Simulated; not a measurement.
# Ga2O3: relaxation of cell and atoms with PBEsol

Crystal: Ga2O3.

```
Ga O
1.0
     2.58793    1.46547    4.36517
    -2.35919    1.54186    4.21337
     0.18053   -3.38036    4.40910
Ga O
4 6
Direct
  0.32497 0.37031 0.35198
  0.14725 0.14440 0.13974
  0.64084 0.65814 0.63337
  0.84656 0.85934 0.85638
  0.55723 0.95958 0.24782
  0.24925 0.55421 0.94763
  0.95847 0.24755 0.54997
  0.44957 0.04090 0.75391
  0.74629 0.43623 0.08054
  0.07956 0.72935 0.43867
```

```json
{"Program": "unnamed code", "Task": "relaxation of cell and atoms", "Functional": "PBEsol", "Potentials or basis": "built-in PAW", "Cutoff": "420 eV (not typed: the program's choice for these potentials)", "k mesh": "7 × 7 × 6", "Occupations": "fermi-dirac, width 0.05 eV", "Spin": "no spin polarisation"}
```

- Relaxed volume: 9.71 Å³/atom
- Relaxed cell: a = 5.332 Å, b = 5.332 Å, c = 5.332 Å, α = 55.93°, β = 55.93°, γ = 55.93°
- Space group after relaxing (to 0.05 Å): R-3c (No. 167)
- Energy gained by relaxing: 212.5 meV/atom
- Ionic steps: 11
- Pressure after relaxing: 0.0 GPa
- Band gap on the k mesh: 2.70 eV, indirect (least direct gap 2.95 eV)

The path:
| step | energy change (eV) | largest force (eV/Å) | volume (Å³) |
| --- | --- | --- | --- |
| 1 | 0.0000 | 4.7948 | 104.41 |
| 2 | -1.2207 | 2.9519 | 101.77 |
| 3 | -2.0271 | 0.9012 | 98.20 |
| 4 | -2.1172 | 0.0758 | 97.13 |
| 5 | -2.1197 | 0.0070 | 97.04 |
| 6 | -2.1196 | 0.0008 | 97.06 |
| 7 | -2.1232 | 0.0053 | 97.06 |
| 8 | -2.1246 | 0.0008 | 97.06 |
| 9 | -2.1247 | 0.0010 | 97.06 |
| 10 | -2.1247 | 0.0001 | 97.07 |
| 11 | -2.1247 | 0.0001 | 97.07 |

Final structure:
```cif
data_structure
_symmetry_space_group_name_H-M 'P 1'
_symmetry_Int_Tables_number 1
_cell_length_a 5.3321
_cell_length_b 5.3320
_cell_length_c 5.3321
_cell_angle_alpha 55.927
_cell_angle_beta 55.925
_cell_angle_gamma 55.925
_cell_volume 97.07
loop_
_atom_site_label
_atom_site_type_symbol
_atom_site_fract_x
_atom_site_fract_y
_atom_site_fract_z
_atom_site_occupancy
Ga1 Ga 0.35571 0.35570 0.35570 1
Ga2 Ga 0.14429 0.14430 0.14430 1
Ga3 Ga 0.64429 0.64430 0.64430 1
Ga4 Ga 0.85571 0.85570 0.85570 1
O1 O 0.55279 0.94722 0.25000 1
O2 O 0.25000 0.55278 0.94722 1
O3 O 0.94721 0.25000 0.55278 1
O4 O 0.44721 0.05278 0.75000 1
O5 O 0.75000 0.44722 0.05278 1
O6 O 0.05279 0.75000 0.44722 1
```

Levels at points of the mesh, in eV from the valence-band top:
```csv
k point,band 42,band 43,band 44,band 45,band 46,band 47
"(0.00, 0.00, 0.00)",-0.32,-0.25,-0.25,2.70,6.58,6.67
"(0.00, 0.00, -0.50)",-0.99,-0.15,-0.15,6.31,6.31,6.62
```

Run time: 6.4 min on 4 threads of Arm Neoverse V1 (shared host), peak memory 0.89 GiB.

Caveat: odd divisions of the mesh miss points on the zone boundary, where band edges often lie, so the gap on the mesh can be too wide; the plane-wave basis is chosen anew once the cell has moved, so the energies of steps on either side of that aren't comparable; the pressure holds a Pulay correction of +0.9 GPa for the finite cutoff; the PAW data sets come from PBE, with cores solved anew for the run's functional, which leaves a small shift of forces and pressure. A k mesh can miss the band edges.
